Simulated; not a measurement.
Input file:

```yaml
crystal:
  lattice:
    - [1.3314186701, 0.7686949275, 4.2553429165]
    - [-1.3314186701, 0.7686949275, 4.2553429165]
    - [0.0, -1.5373898551, 4.2553429165]
  atoms:
    - { symbol: Mn, position: [0.5, 0.5, 0.5], spin: 4.0 }
    - { symbol: Ir, position: [0.0, 0.0, 0.0] }
basis:
  ecutwfc: 500
kpoints:
  mp_grid: { grid: [18, 18, 18] }
  band_path:
    path:
      - [[0.0, 0.0, 0.0], [0.5, 0.5, 0.5], [0.81157891, 0.18842109, 0.5]]
      - [[0.5, -0.18842109, 0.18842109], [0.5, 0.0, 0.0], [0.0, 0.0, 0.0], [0.34421055, -0.34421055, 0.0]]
      - [[0.65578945, 0.0, 0.34421055], [0.5, 0.0, 0.5], [0.0, 0.0, 0.0]]
    npoints: 14
hamiltonian:
  xc: r2scan
scf:
  occupations: { method: gaussian, width: 0.1 }
  n_extra_bands: 6
output:
  forces: true
  stress: true
  eigenvalues: true
  populations: true
  dos: { projected: true, de: 0.02, nscf_kmesh: { grid: [27, 27, 27] } }
  bader: true
  write_density: true
  write_potential: true
  elf: true
  volumetric_format: npy
magnetization:
  spin_polarized: true
```

Launched with
```bash
dft run input.yaml --threads 1 --pin off --max-ram 2560MiB --backend cpu --events-out ev --progress --plain --runs-dir out
```

All numbers below come from DFT r2SCAN, scalar-relativistic, plane waves, PAW.

Abridged output:

```
scf.n_extra_bands = 6 over 16 filled bands (N_el = 32.0): the run solves 22 bands
Pseudopotentials: kind: paw
Pseudopotential: Mn, paw, valence charge 15, recommended cutoff 500 eV (meta_gga)
Pseudopotential: Ir, paw, valence charge 17, recommended cutoff 500 eV (meta_gga)
Functional definition: r2SCAN
Crystal: 2 atoms, lattice volume = 26.131 Å³
Basis set: ecut = 500 eV, 669 PW (Γ), FFT grids on a1−a2, a2, −a2+a3, exchange–correlation on 80×144×80 points (64 copies of the dense FFT grid, shifted against one another)
Bands: 22, of which v1, the nominal top of the filled ones, is band 16 counted from 1 (15 counted from 0)
Symmetry: 12 space group operations
Space group: R-3m (ITA 166), of the structure as read, at distance tolerance 3.0e-5 Å
Magnetic group: BNS 166.97 (UNI 1327), of the structure as read, at distance tolerance 3.0e-5 Å
k-points: 580 of 5832
Initial density: superposition of atomic densities (chi_scale 0.1, normalization cell)
Starting moments: Σ|m| = 4 μB on 1 of 2 sites
Initial wavefunctions: pseudopotential atomic-orbital guess
Functional: x = r2scan, c = r2scan; τ floored in thin density (d = 2e-4 eV/Å³)
SCF iter   1: F=—  HF=-15852.579489 eV  |F-HF|=—  |Δ(HF+E_count)|=         —  Δρ=4.42e-2 (↑4.42e-2 ↓2.75e-2) dr2=8.57e-1  dr2_τ=1.53e-2  dr2_m=9.23e-2  M=3.550 μB ∫|m|=3.707 μB  β_m=1.00  ethr=2.25e-3  ⟨swp⟩=2.0  Hψ=134190  notcnv=0
Mixer restart at iter 1: flushing history
SCF iter   2: F=—  HF=-15852.475870 eV  |F-HF|=—  |Δ(HF+E_count)|=   1.04e-1  Δρ=1.95e-2 (↑1.62e-2 ↓1.95e-2) dr2=1.67e-1  dr2_τ=3.17e-3  dr2_m=1.96e-2  M=3.441 μB ∫|m|=3.739 μB  β_m=1.00  ethr=2.25e-3  ⟨swp⟩=3.2  Hψ=46924  notcnv=0  defer=238  κ⁻¹=1.0e0(r=1)
SCF iter   3: F=—  HF=-15852.692497 eV  |F-HF|=—  |Δ(HF+E_count)|=         —  Δρ=1.35e-2 (↑9.97e-3 ↓1.35e-2) dr2=4.75e-2  dr2_τ=1.71e-3  dr2_m=1.22e-2  M=3.338 μB ∫|m|=3.636 μB  β_m=1.00  ethr=5.22e-4  ⟨swp⟩=2.5  Hψ=47678  notcnv=0  defer=1222
Mixer restart at iter 3: flushing history
SCF iter   4: F=—  HF=-15852.788440 eV  |F-HF|=—  |Δ(HF+E_count)|=   9.59e-2  Δρ=7.22e-3 (↑6.64e-3 ↓7.22e-3) dr2=2.04e-2  dr2_τ=6.58e-4  dr2_m=2.26e-4  M=3.344 μB ∫|m|=3.630 μB  β_m=1.00  ethr=1.48e-4  ⟨swp⟩=2.8  Hψ=42278  notcnv=0  defer=1227  κ⁻¹=1.0e0(r=1)
SCF iter   5: F=—  HF=-15852.882892 eV  |F-HF|=—  |Δ(HF+E_count)|=   9.45e-2  Δρ=4.62e-3 (↑3.80e-3 ↓4.62e-3) dr2=6.98e-3  dr2_τ=2.72e-4  dr2_m=1.25e-4  M=3.352 μB ∫|m|=3.625 μB  β_m=1.00  ethr=6.37e-5  ⟨swp⟩=2.4  Hψ=42918  notcnv=0  defer=1231  κ⁻¹=1.5e-1(r=2)
SCF iter   6: F=—  HF=-15852.948251 eV  |F-HF|=—  |Δ(HF+E_count)|=   6.54e-2  Δρ=2.56e-3 (↑2.56e-3 ↓2.48e-3) dr2=5.52e-3  dr2_τ=6.10e-5  dr2_m=6.45e-6  M=3.363 μB ∫|m|=3.625 μB  β_m=1.00  ethr=2.18e-5  ⟨swp⟩=2.0  Hψ=51618  notcnv=0  defer=1237  κ⁻¹=8.0e-2(r=3)
SCF iter   7: F=—  HF=-15852.963899 eV  |F-HF|=—  |Δ(HF+E_count)|=   1.56e-2  Δρ=1.57e-3 (↑1.28e-3 ↓1.57e-3) dr2=1.60e-3  dr2_τ=1.54e-5  dr2_m=1.68e-5  M=3.365 μB ∫|m|=3.623 μB  β_m=1.00  ethr=1.73e-5  ⟨swp⟩=2.1  Hψ=37502  notcnv=0  defer=1229  κ⁻¹=1.3e-2(r=4)
SCF iter   8: F=—  HF=-15852.972918 eV  |F-HF|=—  |Δ(HF+E_count)|=   9.02e-3  Δρ=6.83e-4 (↑6.83e-4 ↓6.42e-4) dr2=4.80e-4  dr2_τ=3.00e-6  dr2_m=6.61e-6  M=3.368 μB ∫|m|=3.621 μB  β_m=1.00  ethr=5.02e-6  ⟨swp⟩=2.1  Hψ=42746  notcnv=0  defer=1217  κ⁻¹=8.8e-4(r=5)
SCF iter   9: F=—  HF=-15852.974383 eV  |F-HF|=—  |Δ(HF+E_count)|=   1.47e-3  Δρ=1.83e-4 (↑1.69e-4 ↓1.83e-4) dr2=2.06e-5  dr2_τ=4.23e-7  dr2_m=7.89e-7  M=3.369 μB ∫|m|=3.619 μB  β_m=1.00  ethr=1.50e-6  ⟨swp⟩=2.1  Hψ=37185  notcnv=0  defer=1216  κ⁻¹=1.5e-4(r=6)
SCF iter  10: F=—  HF=-15852.974413 eV  |F-HF|=—  |Δ(HF+E_count)|=   2.90e-5  Δρ=1.26e-4 (↑1.26e-4 ↓7.63e-5) dr2=9.97e-6  dr2_τ=8.26e-8  dr2_m=3.33e-7  M=3.370 μB ∫|m|=3.618 μB  β_m=1.00  ethr=6.44e-8  ⟨swp⟩=2.0  Hψ=43239  notcnv=0  defer=1216  κ⁻¹=5.3e-5(r=7)
SCF iter  11: F=—  HF=-15852.974422 eV  |F-HF|=—  |Δ(HF+E_count)|=   9.90e-6  Δρ=3.00e-5 (↑3.00e-5 ↓2.71e-5) dr2=3.74e-7  dr2_τ=9.76e-9  dr2_m=4.54e-8  M=3.370 μB ∫|m|=3.618 μB  β_m=1.00  ethr=3.12e-8  ⟨swp⟩=2.0  Hψ=33121  notcnv=0  defer=1216  κ⁻¹=4.6e-6(r=8)
SCF iter  12: F=—  HF=-15852.974424 eV  |F-HF|=—  |Δ(HF+E_count)|=   1.39e-6  Δρ=9.52e-6 (↑9.52e-6 ↓7.72e-6) dr2=2.48e-8  dr2_τ=1.42e-9  dr2_m=1.90e-9  M=3.370 μB ∫|m|=3.618 μB  β_m=1.00  ethr=1.17e-9  ⟨swp⟩=2.0  Hψ=42643  notcnv=0  defer=1216  κ⁻¹=1.4e-6(r=8)
SCF iter  13: F=—  HF=-15852.974424 eV  |F-HF|=—  |Δ(HF+E_count)|=   2.21e-7  Δρ=8.45e-6 (↑8.45e-6 ↓4.35e-6) dr2=3.55e-8  dr2_τ=4.67e-10  dr2_m=2.07e-9  M=3.370 μB ∫|m|=3.618 μB  β_m=1.00  ethr=7.75e-11  ⟨swp⟩=2.0  Hψ=43056  notcnv=0  defer=1216  κ⁻¹=3.0e-6(r=8)
SCF iter  14: F=-15852.974424 eV  HF=-15852.974424 eV  |F-HF|=3.77e-9  |Δ(HF+E_count)|=   2.50e-8  Δρ=1.53e-6 (↑1.51e-6 ↓1.53e-6) dr2=1.26e-9  dr2_τ=4.55e-11  dr2_m=7.14e-11  M=3.370 μB ∫|m|=3.618 μB  ethr=7.75e-11  ⟨swp⟩=8.0  Hψ=152418  notcnv=0
SCF 1 converged in 14 iterations: F = -15852.974424 eV  dr2 = 1.26e-9
this state was not tested for a lower state beside it, because the mixer in use, unlike msr1, does not test its closes by its own steps (another_mixer; see scf.mixing.algorithm and scf.lower_state_search)
SCF converged after 14 iterations
Magnetization: 3.3696 μB (17.6848 up, 14.3152 down)
Absolute magnetization: 3.6272 μB (∫|ρ↑−ρ↓|, with the PAW one-centre terms)
Spin contamination: 0.1998 ħ² per cell (⟨S²⟩ above its minimum at these occupations)
Per-site moments (μB) at R_I (Å): [(3.31866416, 1.08280687), (0.01298498, 1.08280687)]
Free energy (F): -15852.974424 eV
Harris-Foulkes:  -15852.974424 eV  (|F-HF|=3.77e-9)
Internal energy: -15852.966702 eV  (E = F + TS)
E sigma→0 (E₀):  -15852.970563 eV
Entropy (-TS):   -0.007722 eV (-3.861 meV/atom)
Fermi energy:    22.245936 eV
--- Per-component energies (eV) ---
  E_band       = -301.451131
  E_kinetic    = 929.390489
  E_local      = -2764.694709  (includes V_loc(G=0)·N_el)
  E_nonlocal   = 321.502473
  E_hartree    = 1117.267811
  E_xc         = -366.256830
  E_vxc        = -496.733433  (∫ρ·V_xc dr)
  E_paw        = -10562.310515  (= ΣΔE_a)
  E_vpaw       = -557.375282  (= ΣTr[D̂ρ^β])
  E_aug_tail   = -0.000024  (compensation charges beyond the density's cutoff)
  E_vtau       = 31.922806  (kinetic-family band-sum trace: ∫τ·v_τ [+ j·A + Jᵃ·Aᵃ] dr)
  E_ewald      = -4527.265461
  E_core_change = -0.599937  (= ΣΔE_core)
  E_smearing   = -0.007722  (= −TS)
--- Forces (eV/Å), atoms counted from 1 ---
  atom   1  Mn     0.00000000     0.00000000     0.00000000
  atom   2  Ir     0.00000000     0.00000000     0.00000000
--- Stress (GPa, compression-positive) ---
       25.236314       0.000000       0.000000
        0.000000      25.236314       0.000000
        0.000000       0.000000       4.185253
  P = ⅓ Tr σ = 18.2193 GPa (182.193 kbar)
--- Band table (eV; the first three rows and the last of 1160) ---
  k-point 0 ↑: bands = ["-72.2982", "-62.1582", "-29.8038", "-29.4533", "-29.4533", "-28.4016", "-28.2363", "-28.2363", "11.6935", "15.1558", "18.3638", "18.3638", "19.0102", "19.1264", "19.1264", "20.6124", "20.6124", "21.9298", "22.8725", "22.8725", "29.9068", "37.3652"]
  k-point 1 ↑: bands = ["-72.2962", "-62.1569", "-29.8000", "-29.4619", "-29.4553", "-28.4012", "-28.2612", "-28.2423", "11.8275", "15.2507", "18.2739", "18.4552", "19.0296", "19.0719", "19.1689", "20.5473", "20.6293", "21.2907", "22.8279", "23.6181", "29.9110", "37.6054"]
  k-point 2 ↑: bands = ["-72.2905", "-62.1533", "-29.7890", "-29.4864", "-29.4611", "-28.4000", "-28.3325", "-28.2593", "12.2172", "15.5240", "18.0312", "18.7150", "18.8265", "19.1642", "19.2911", "20.3311", "20.5287", "20.6918", "22.7004", "24.7332", "29.9476", "38.1700"]
  k-point 579 ↓: bands = ["-72.2661", "-57.4236", "-28.4984", "-28.1753", "-28.1753", "-25.0332", "-24.7059", "-24.7059", "12.9525", "16.0254", "18.0769", "18.9358", "18.9358", "21.7485", "21.7485", "22.3939", "23.4422", "23.4422", "24.9328", "24.9328", "36.7237", "38.4237"]
--- Löwdin populations: 2 sites ---
  site symbol q [e]    m [muB]
     0     Mn     14.5906     3.4375
     1     Ir     16.9938    -0.0033
  spilling = 0.012985 (of n_electrons = 32.000000)
--- Bader charges: 2 sites ---
  site symbol charge [e]  shift [e]    m [muB]
     0     Mn      0.6933     0.0016     3.3871
     1     Ir     -0.6933     0.0016    -0.0175
  estimated error of the sums over rays = 3.2e-4 e
```

The run converged.

It took 4.7 min on 1 thread of Intel(R) Xeon(R) Platinum 8259CL CPU @ 2.50GHz (Skylake/Cascade Lake) (shared host), peak memory 1.4 GiB.

The state reached may not be the lowest one. Spin-orbit coupling is left out, which matters for the bands of heavy elements. Only parallel moments were tried here.